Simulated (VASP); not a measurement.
# SnS (F-43m) in VASP: notebook

The runs below take SnS through single point, with PBE.

Everything below comes from runs of VASP 6.6.1. Logs are shortened: lines on timing, memory, paths and dates and some standing lists are left out, and cuts for length are marked.

### 1 Starting point

The structure is cubic, space group F-43m (No. 216). The conventional cell has a = 6.530 Å, b = 6.530 Å, c = 6.530 Å, α = 90.00°, β = 90.00°, γ = 90.00°. Around Sn (site symmetry -43m) lie 4 S at 2.83 Å. S (site symmetry -43m) has 4 Sn at 2.83 Å as nearest neighbours.

Measurements of this composition are mostly on another form, of space group No. 62.

### 2 Single point, PBE (grid = ENCUT=350 dk=0.45 cell=3x3x2 ISMEAR=0 SIGMA=0.05 LREAL=Auto EDIFF=0.0001)

Input file INCAR:

```
PREC     = Accurate       # precision mode
ENCUT    = 350            # plane-wave cutoff, eV
EDIFF    = 1E-4           # SCF threshold, eV
ISMEAR   = 0              # smearing method
SIGMA    = 0.05           # smearing width, eV
LREAL    = Auto         
LASPH    = T              # aspherical terms in the spheres
NELM     = 120            # most SCF steps
ALGO     = Fast           # electronic algorithm
ISIF     = 2              # what is computed and relaxed
LWAVE    = F              # write WAVECAR
LCHARG   = F              # write CHGCAR
GGA      = PE             # functional
NBANDS   = 192            # bands
```

Input file KPOINTS:

```
regular mesh
0
Gamma
  2 2 2
```

Input file POSCAR:

```
SnS
1.0
    0.0000000000      9.7954260000      9.7954260000
    9.7954260000      0.0000000000      9.7954260000
    6.5302840000      6.5302840000      0.0000000000
S Sn
18 18
Direct
    0.0000000000      0.0000000000      0.0000000000
    0.0833333333      0.0833333333      0.1250000000
    0.0833333333      0.4166666667      0.1250000000
    0.0833333333      0.4166666667      0.6250000000
    0.0833333333      0.7500000000      0.1250000000
    0.0833333333      0.7500000000      0.6250000000
    0.4166666667      0.0833333333      0.1250000000
    0.4166666667      0.0833333333      0.6250000000
    0.4166666667      0.4166666667      0.1250000000
    0.4166666667      0.4166666667      0.6250000000
    0.4166666667      0.7500000000      0.1250000000
    0.4166666667      0.7500000000      0.6250000000
    0.7500000000      0.0833333333      0.1250000000
    0.7500000000      0.0833333333      0.6250000000
    0.7500000000      0.4166666667      0.1250000000
    0.7500000000      0.4166666667      0.6250000000
    0.7500000000      0.7500000000      0.1250000000
    0.7500000000      0.7500000000      0.6250000000
    0.0000000000      0.0000000000      0.5000000000
    0.0000000000      0.3333333333      0.0000000000
    0.0000000000      0.3333333333      0.5000000000
    0.0000000000      0.6666666667      0.0000000000
    0.0000000000      0.6666666667      0.5000000000
    0.3333333333      0.0000000000      0.0000000000
    0.3333333333      0.0000000000      0.5000000000
    0.3333333333      0.3333333333      0.0000000000
    0.3333333333      0.3333333333      0.5000000000
    0.3333333333      0.6666666667      0.0000000000
    0.3333333333      0.6666666667      0.5000000000
    0.6666666667      0.0000000000      0.0000000000
    0.6666666667      0.0000000000      0.5000000000
    0.6666666667      0.3333333333      0.0000000000
    0.6666666667      0.3333333333      0.5000000000
    0.6666666667      0.6666666667      0.0000000000
    0.6666666667      0.6666666667      0.5000000000
    0.0833333333      0.0833333333      0.6250000000
```

Potentials or basis: VASP PAW PBE potentials, release 64 (S, Sn_d).

Started as:

```sh
> cat potpaw_PBE.64/S/POTCAR potpaw_PBE.64/Sn_d/POTCAR > POTCAR
> mpirun -np 1 vasp_std > vasp.out
```

OUTCAR:

```text
PREC = Accurate
   ENCUT = 350
   EDIFF = 1E-4
   ISMEAR = 0
   LREAL = Auto
   LASPH = T
   NELM = 120
   ISIF = 2
   GGA = PE

 Found      6 irreducible k-points:

 Following reciprocal coordinates:
            Coordinates               Weight
  0.000000  0.000000  0.000000      1.000000
  0.500000  0.000000  0.000000      2.000000
  0.500000  0.500000  0.000000      1.000000
  0.000000  0.000000  0.500000      1.000000
  0.500000  0.000000  0.500000      2.000000
  0.500000  0.500000  0.500000      1.000000
   k-points           NKPTS =      6   k-points in BZ     NKDIM =      6   number of bands    NBANDS=    192
   number of dos      NEDOS =    301   number of ions     NIONS =     36
   total plane-waves  NPLWV = 453600
   dimension x,y,z NGX =    90 NGY =   90 NGZ =   56
   dimension x,y,z NGXF=   180 NGYF=  180 NGZF=  112
   ions per type =              18  18
   NGX,Y,Z   is equivalent  to a cutoff of  10.80, 10.80, 10.08 a.u.
   NGXF,Y,Z  is equivalent  to a cutoff of  21.60, 21.60, 20.16 a.u.
 SYSTEM =  unknown system
   PREC   = accura    normal or accurate (medium, high low for compatibility)
   ISTART =      0    job   : 0-new  1-cont  2-samecut
   ICHARG =      2    charge: 1-file 2-atom 10-const
   ISPIN  =      1    spin polarized calculation?
   LNONCOLLINEAR =      F non collinear calculations
   LSORBIT =      F    spin-orbit coupling
   LASPH  =      T    aspherical Exc in radial PAW
   ENCUT  =  350.0 eV  25.72 Ry    5.07 a.u.  21.13 21.13 14.09*2*pi/ulx,y,z
   NELM   =    120;   NELMIN=  2; NELMDL= -5     # of ELM steps
   EDIFF  = 0.1E-03   stopping-criterion for ELM
   LREAL  =      T    real-space projection
   EDIFFG = 0.1E-02   stopping-criterion for IOM
   NSW    =      0    number of steps for IOM
   IBRION =     -1    ionic relax: 0-MD 1-quasi-New 2-CG
   NFREE  =      0    steps in history (QN), initial steepest desc. (CG)
   ISIF   =      2    stress and relaxation
   ISYM   =      2    0-nonsym 1-usesym 2-fastsym
   POTIM  = 0.5000    time-step for ionic-motion
   TEBEG  =    0.0;   TEEND  =   0.0 temperature during run
   PSTRESS=    0.0 pullay stress
   NELECT =     360.0000    total number of electrons
   NUPDOWN=      -1.0000    fix difference up-down
   EMIN   =  10.00;   EMAX   =-10.00  energy-range for DOS
   EFERMI =   0.00;   METHOD = LEGACY
   ISMEAR =     0;   SIGMA  =   0.05  broadening in eV -4-tet -1-fermi 0-gaus
   EFERMI_NEDOS =   21; number of points for ismear=-14 and -15
   IALGO  =     68    algorithm
   IMIX   =      4    mixing-type and parameters
     AMIX     =   0.40;   BMIX     =  1.00
     AMIX_MAG =   1.60;   BMIX_MAG =  1.00
  volume/ion in A,a.u.               =      34.81       234.91
  Fermi-wavevector in a.u.,A,eV,Ry     =   1.080205  2.041291 15.875854  1.166842
  Thomas-Fermi vector in A             =   2.216190
   LORBIT       =      0    0 simple, 1 ext, 2 COOP (PROOUT), +10 PAW based schemes
   GGA     = PE    functional components
   LHFCALC =     F    Hartree Fock is set to
   AEXX    =    0.0000 exact exchange contribution
   IVDW    =     0    specifies the selected vdW correction
   LEPSILON=     F    determine dielectric tensor
   LRPA    =     F    only Hartree local field effects (RPA)
 non-spin polarized calculation
 RMM-DIIS sequential band-by-band and
 Gauss-broadening in eV      SIGMA  =   0.05
  energy-cutoff  :      350.00
  volume of cell :     1253.17
 maximum number of plane-waves:     18705
 NGX is ok and might be reduce to    90
   NGX = 43   NGY = 43   NGZ = 29

 number of electron     360.0000253 magnetization

 Free energy of the ion-electron system (eV)
  ---------------------------------------------------
  ext. energy  EPLUGINS =         0.00000000
  ---------------------------------------------------
  free energy    TOTEN  =      -145.91751777 eV

  energy without entropy =     -145.89098387  energy(sigma->0) =     -145.90425082

 E-fermi :   3.4207     XC(G=0):  -7.9595

 val. band max:        3.4001882523   @ k =   0.5000   0.5000   0.5000
 cond. band min:       3.4234010681   @ k =   0.5000   0.0000   0.5000
 fundamental gap:      0.0232128158
 Fermi energy:         3.4207276527

 k-point     1 :       0.0000    0.0000    0.0000
  band No.  band energies     occupation
      1     -18.5476      2.00000
      2     -18.5211      2.00000
      3     -18.4826      2.00000
      4     -18.4805      2.00000
      5     -18.4792      2.00000
      6     -18.4790      2.00000
[... 184 lines left out ...]
    191       5.3341      0.00000
    192       5.3441      0.00000

 k-point     2 :       0.5000    0.0000    0.0000
  band No.  band energies     occupation
      1     -18.5476      2.00000
      2     -18.5211      2.00000
      3     -18.4825      2.00000
      4     -18.4805      2.00000
      5     -18.4791      2.00000
      6     -18.4790      2.00000
[... 184 lines left out ...]
    191       4.9907      0.00000
    192       5.2436      0.00000

 k-point     3 :       0.5000    0.5000    0.0000
  band No.  band energies     occupation
      1     -18.5476      2.00000
      2     -18.5211      2.00000
      3     -18.4825      2.00000
      4     -18.4805      2.00000
      5     -18.4791      2.00000
      6     -18.4790      2.00000
[... 184 lines left out ...]
    191       5.1602      0.00000
    192       5.3648      0.00000

 k-point     4 :       0.0000    0.0000    0.5000
  band No.  band energies     occupation
      1     -18.5476      2.00000
      2     -18.5211      2.00000
      3     -18.4825      2.00000
      4     -18.4804      2.00000
      5     -18.4791      2.00000
      6     -18.4789      2.00000
[... 184 lines left out ...]
    191       5.3803      0.00000
    192       5.4839      0.00000

 k-point     5 :       0.5000    0.0000    0.5000
  band No.  band energies     occupation
      1     -18.5476      2.00000
      2     -18.5211      2.00000
      3     -18.4825      2.00000
      4     -18.4805      2.00000
      5     -18.4791      2.00000
      6     -18.4790      2.00000
[... 184 lines left out ...]
    191       5.1648      0.00000
    192       5.2340      0.00000

 k-point     6 :       0.5000    0.5000    0.5000
  band No.  band energies     occupation
      1     -18.5476      2.00000
      2     -18.5211      2.00000
      3     -18.4825      2.00000
      4     -18.4805      2.00000
      5     -18.4791      2.00000
      6     -18.4790      2.00000
[... 184 lines left out ...]
    191       5.0405      0.00000
    192       5.1244      0.00000

------------------------ aborting loop because EDIFF is reached ----------------------------------------

  FORCE on cell =-STRESS in cart. coord.  units (eV):
  Direction    XX          YY          ZZ          XY          YZ          ZX
  --------------------------------------------------------------------------------------
  -------------------------------------------------------------------------------------
  Total       -6.2023459     -6.2023459     -6.3036738     -3.8112793      2.8785120      2.8785117
  in kB       -7.9297198     -7.9297198     -8.0592679     -4.8727333      3.6801872      3.6801868
  external PRESSURE =      -7.9729025 kB  Pullay stress =       0.0000000 kB

 VOLUME and BASIS-vectors are now :
 -----------------------------------------------------------------------------
  energy-cutoff  :      350.00
  volume of cell :     1253.17
      direct lattice vectors                 reciprocal lattice vectors
     0.000000000  9.795426000  9.795426000    -0.051044232  0.051044232  0.051044232
     9.795426000  0.000000000  9.795426000     0.051044232 -0.051044232  0.051044232
     6.530284000  6.530284000  0.000000000     0.076566348  0.076566348 -0.076566348

 POSITION                                       TOTAL-FORCE (eV/Angst)
 -----------------------------------------------------------------------------------
      0.00000      0.00000      0.00000        -1.124537     -1.124537      1.212876
      1.63257      1.63257      1.63257         0.371270      0.371270      0.037090
      4.89771      1.63257      4.89771         0.074603      0.202680     -0.205875
      8.16286      4.89771      4.89771        -0.185573     -0.168009     -0.299022
      8.16286      1.63257      8.16285        -0.173084      0.226967     -0.250501
     11.42800      4.89771      8.16285         0.177867     -0.170267      0.238940
[... 28 lines left out ...]
      9.79543      9.79543     13.06057         0.017016      0.017016      0.138529
      4.89771      4.89771      1.63257         1.414345      1.414345     -1.470457
 -----------------------------------------------------------------------------------
    total drift:                                0.002604      0.002604      0.006004

  FREE ENERGIE OF THE ION-ELECTRON SYSTEM (eV)
  ---------------------------------------------------
  free  energy   TOTEN  =      -145.9175177692 eV

  energy  without entropy=     -145.8909838698  energy(sigma->0) =     -145.90425082
```

Run time: 18 min. Hardware: 1 thread of AMD EPYC 9R45 (Zen 5), shared host; peak memory 1.1 GiB.

The run converged, but some of its settings lie outside the range that counts as converged, so its numbers aren't taken as properties of the crystal.

Results:

* Free energy: -145.9175 eV
* Pressure: -0.8 GPa
* Largest force: 2.483 eV/Å
* Band gap on the k mesh: none (metal or under the smearing width)

Caveat: the k mesh is coarse (spacing up to 0.42 Å⁻¹), so the values aren't converged.

### 3 Single point, PBE

Input file INCAR:

```
SYSTEM = SnS
PREC = Accurate
ENCUT = 450
EDIFF = 1E-6
ISMEAR = 0
SIGMA = 0.02
LREAL = .FALSE.
LASPH = .TRUE.
NELM = 80
ALGO = Normal
ISIF = 2
LWAVE = .FALSE.
LCHARG = .FALSE.
GGA = PE
```

Input file KPOINTS:

```
regular mesh
0
G
  5 5 5
  0 0 0
```

Input file POSCAR:

```
SnS
1.0
    0.0000000000      3.2651420000      3.2651420000
    3.2651420000      0.0000000000      3.2651420000
    3.2651420000      3.2651420000      0.0000000000
Sn S
1 1
Direct
    0.0000000000      0.0000000000      0.0000000000
    0.2500000000      0.2500000000      0.2500000000
```

Potentials or basis: VASP PAW PBE potentials, release 64 (Sn_d_GW, S_GW).

Started as:

```sh
> cat potpaw_PBE.64/Sn_d_GW/POTCAR potpaw_PBE.64/S_GW/POTCAR > POTCAR
> mpirun -np 1 vasp_std > vasp.out
```

OUTCAR:

```text
SYSTEM = SnS
   PREC = Accurate
   ENCUT = 450
   EDIFF = 1E-6
   ISMEAR = 0
   LREAL = .FALSE.
   LASPH = .TRUE.
   NELM = 80
   ISIF = 2
   GGA = PE

 ion  position               nearest neighbor table
   1  0.000  0.000  0.000-
   2  0.250  0.250  0.250-

  LATTYP: Found a face centered cubic cell.
 ALAT       =     6.5302840000

  Lattice vectors:

 A1 = (   0.0000000000,   3.2651420000,   3.2651420000)
 A2 = (   3.2651420000,   0.0000000000,   3.2651420000)
 A3 = (   3.2651420000,   3.2651420000,   0.0000000000)

Analysis of symmetry for initial positions (statically):
=====================================================================
 Subroutine PRICEL returns:
 Original cell was already a primitive cell.

 Routine SETGRP: Setting up the symmetry group for a
 face centered cubic supercell.

 Subroutine GETGRP returns: Found 24 space group operations
 (whereof 24 operations were pure point group operations)
 out of a pool of 48 trial point group operations.

The static configuration has the point symmetry T_d .

Analysis of symmetry for dynamics (positions and initial velocities):
[... 156 lines left out ...]
      3     -19.1972      2.00000
      4     -19.1853      2.00000
      5     -19.1853      2.00000
      6     -10.5035      2.00000
      7      -2.5197      2.00000
      8       0.0948      2.00000
      9       0.0948      2.00000
     10       0.0948      2.00000
     11       4.2842      0.00000
     12       4.2842      0.00000
     13       4.2842      0.00000
     14       7.9210      0.00000
[... 139 lines left out ...]
      1     -19.2028      2.00000
      2     -19.1925      2.00000
      3     -19.1896      2.00000
      4     -19.1861      2.00000
      5     -19.1835      2.00000
      6      -9.8185      2.00000
      7      -4.7120      2.00000
      8      -1.3793      2.00000
      9      -0.9634      2.00000
     10       2.2204      2.00000
     11       4.0217      0.00000
     12       5.1022      0.00000
     13       6.5403      0.00000
     14       8.0491      0.00000

------------------------ aborting loop because EDIFF is reached ----------------------------------------

  FORCE on cell =-STRESS in cart. coord.  units (eV):
  Direction    XX          YY          ZZ          XY          YZ          ZX
  --------------------------------------------------------------------------------------
  -------------------------------------------------------------------------------------
  Total       -0.0475129     -0.0475129     -0.0475129      0.0000000      0.0000000      0.0000000
  in kB       -1.0934171     -1.0934171     -1.0934171      0.0000000      0.0000000      0.0000000
  external PRESSURE =      -1.0934171 kB  Pullay stress =       0.0000000 kB

 VOLUME and BASIS-vectors are now :
 -----------------------------------------------------------------------------
  energy-cutoff  :      450.00
  volume of cell :       69.62
      direct lattice vectors                 reciprocal lattice vectors
     0.000000000  3.265142000  3.265142000    -0.153132697  0.153132697  0.153132697
     3.265142000  0.000000000  3.265142000     0.153132697 -0.153132697  0.153132697
     3.265142000  3.265142000  0.000000000     0.153132697  0.153132697 -0.153132697

 POSITION                                       TOTAL-FORCE (eV/Angst)
 -----------------------------------------------------------------------------------
      0.00000      0.00000      0.00000        -0.000000     -0.000000     -0.000000
      1.63257      1.63257      1.63257         0.000000      0.000000      0.000000
 -----------------------------------------------------------------------------------
    total drift:                               -0.000001     -0.000001     -0.000000

  FREE ENERGIE OF THE ION-ELECTRON SYSTEM (eV)
  ---------------------------------------------------
  free  energy   TOTEN  =        -8.3130405681 eV

  energy  without entropy=       -8.3130405681  energy(sigma->0) =       -8.31304057
```

stdout:

```text
POSCAR found type information on POSCAR SnS
 POSCAR found :  2 types and       2 ions
 scaLAPACK will be used
 LDA part: xc-table for (Slater+PW92), standard interpolation
 POSCAR, INCAR and KPOINTS ok, starting setup
 FFT: planning ... GRIDC
 FFT: planning ... GRID_SOFT
 FFT: planning ... GRID
 WAVECAR not read
 entering main loop
```

It took 9.2 s on 1 thread of AMD EPYC 9R45 (Zen 5), shared host; peak memory 0.15 GiB.

Results:

* Free energy: -8.3130 eV
* Pressure: -0.1 GPa
* Band gap on the k mesh: 0.52 eV, indirect (least direct gap 0.87 eV)

Caveat: spin-orbit coupling is left out, which moves the levels of the heavy elements; an odd mesh through Γ misses points on the zone boundary, where band edges often lie.

### 4 For comparison

An earlier run on the cell as given: functional PBE; potentials or basis VASP PAW PBE potentials, release 64 (Sn_d, S); cutoff 520 eV; k mesh 7 × 7 × 7; occupations fermi-dirac, width 0.05 eV; no spin polarisation.

* Pressure: -0.1 GPa
* Band gap on the k mesh: 0.40 eV, indirect (least direct gap 0.81 eV)
